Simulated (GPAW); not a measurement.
The system is CuCl2.

```
CELL_PARAMETERS angstrom
4.52065 0.00000 0.00000
0.00000 4.52065 0.00000
0.00000 0.00000 4.31771
ATOMIC_POSITIONS crystal
Cu 0.00000 0.00000 0.00000
Cl 0.00000 0.50000 0.00000
Cl 0.50000 0.00000 0.00000
```

Measurements of this composition are mostly on another form, of space group No. 12.

```yaml
Program: GPAW 26.7.0
Task: single point
Functional: PBEsol
Potentials_or_basis: PAW data sets generated in the run's folder for this functional
Cutoff: 600 eV
Basis: pw
k_mesh: 6 × 6 × 6
Occupations: fermi-dirac, width 0.05 eV
Spin: no spin polarisation
```

On this cell: pressure -1.3 GPa; largest force under 0.003 eV/Å; band gap on the k mesh none (metal or under the smearing width).

The same run follows on a disturbed copy (atoms moved at random, drawn with an rms of 0.05 Å):

```
Cu Cl
1.0
     4.52065    0.00000    0.00000
     0.00000    4.52065    0.00000
     0.00000    0.00000    4.31771
Cu Cl
1 2
Direct
  0.99117 0.00023 0.01058
  0.00868 0.50005 0.00002
  0.50741 0.00761 0.00082
```

**Question.** What changes?

**Answer.** The energy (extrapolated to zero smearing) moves by +5.7 meV/atom; pressure -1.1 GPa; largest force 0.583 eV/Å; band gap on the k mesh none (metal or under the smearing width).

Forces in eV/Å, atoms in the order of the input:
```
Cu   0.503 -0.045  0.026
Cl   0.080  0.059 -0.013
Cl  -0.583 -0.014 -0.013
```

Stress tensor (GPa, compression positive):
```
-1.34 -0.03  0.04
-0.03 -1.99  0.00
 0.04  0.00 -0.06
```

Caveats: with these Cu and Au data sets, volumes or pressures lay over 1.5 % or 2 GPa off other programs in two to four cells of ten; an odd number of electrons without spin polarisation forces a metal; a magnetic or distorted state may lie lower; the run has no spin polarisation; semilocal functionals often make such compounds metallic where correlation or magnetic order opens a gap, which also shifts bond lengths; this functional lacks dispersion, which binds the layers, so the pressure and a relaxed spacing across them are unreliable (some runs).

Of two timed runs behind this (PBEsol single point; inputs of 3 atoms), the shorter took 53 s of wall time and the longer 2.4 min, on one thread of Arm Neoverse V2. The hosts were shared with other jobs.
